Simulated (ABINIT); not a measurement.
The system is CaF2 (Fluorite).

```xyz
3
Lattice="0.0000 2.7310 2.7310 2.7310 0.0000 2.7310 2.7310 2.7310 0.0000" Properties=species:S:1:pos:R:3 pbc="T T T"
Ca    0.0000    0.0000    0.0000
F     4.0965    4.0965    4.0965
F     1.3655    1.3655    1.3655
```

```yaml
Program: ABINIT 10.8.3 (patched build)
Task: single point
Functional: PBE
Potentials_or_basis: JTH PAW PBE v2.0
Cutoff: 626 eV
k_mesh: 8 × 8 × 8
Occupations: fermi-dirac, width 0.05 eV
Spin: no spin polarisation
```

On this cell: pressure 2.0 GPa; largest force zero by symmetry; band gap on the k mesh 7.29 eV, indirect (least direct gap 7.54 eV).

The same run follows on a disturbed copy (atoms moved at random, drawn with an rms of 0.05 Å):

```
Ca F
1.0
     0.00000    2.73100    2.73100
     2.73100    0.00000    2.73100
     2.73100    2.73100    0.00000
Ca F
1 2
Direct
  0.01836 0.99261 0.98939
  0.74299 0.75433 0.75807
  0.25247 0.23975 0.24184
```

Q: What changes?

A: The energy moves by +7.8 meV/atom; pressure 2.3 GPa; largest force 0.398 eV/Å; band gap on the k mesh 7.26 eV, indirect (least direct gap 7.52 eV).

Forces in eV/Å, atoms in the order of the input:
```
Ca   0.166 -0.154 -0.213
F   -0.392  0.024  0.064
F    0.227  0.130  0.149
```

Stress tensor (GPa, compression positive):
```
2.41 0.05 0.04
0.05 2.25 0.93
0.04 0.93 2.22
```

A k mesh can miss the band edges.

Of two timed runs behind this (PBE single point; inputs of 3 atoms), the shorter needed 19 s of wall time and the longer 2.6 min, on one thread of Arm Neoverse V2. Launch command: `abinit run.abi > log 2>&1`. The hosts were shared, so the times are rough.
